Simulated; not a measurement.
Runs of the program on EuFe2As2. It takes space group Fmmm (No. 69, orthorhombic). The conventional cell has a = 5.498 Å, b = 5.555 Å, c = 12.059 Å, α = 90.00°, β = 90.00°, γ = 90.00°. Eu (site symmetry mmm) is surrounded by 8 As at 3.21 to 3.23 Å and 8 Fe at 3.59 Å. Around As (site symmetry mm2) lie 4 Fe at 2.38 Å. Fe (site symmetry 222) is surrounded by 4 As at 2.38 Å.

```csv
task,level,cutoff (eV),basis error allowed,pressure (GPa),moment (μB),largest force (eV/Å)
single point,PBEsol,335,0.001 eV/atom,-10.8,8.32,1.04
band structure,r2SCAN,309,0.002 eV/atom,(a),12.36,1.16
band structure,LDA,309,0.002 eV/atom,(b),7.99,1.43
band structure,PBEsol,309,0.002 eV/atom,-10.8,8.32,1.04
```

Alike in all rows: potentials or basis all-electron LAPW, scalar-relativistic; spin collinear, ferromagnetic start; cell as given; k mesh 7 × 7 × 7; smearing fermi-dirac 0.05 eV.

**Question.** Estimate the missing entries.

**Answer.** (a) 1.8; (b) -14.3.

Caveats: an open f shell can end in a state above the lowest; only a ferromagnetic start was run, and an antiferromagnetic order may lie lower in energy; forces of over 1 eV/Å show positions far from the minimum, so gaps and moduli don't describe the material at rest.

Not every run made on this cell is shown here.

Wall times with 5 atoms in the input: PBEsol single point, 4.5 min; LDA band structure, 7.3 min; r2SCAN band structure, 8.2 min; PBEsol band structure, 12 min. They ran on 4 threads of Intel Xeon Platinum 8488C (Sapphire Rapids) or Intel Xeon at 2.5 GHz (Skylake/Cascade Lake). Each time covers all that its run computed. The hosts were shared, and the program was a development build.
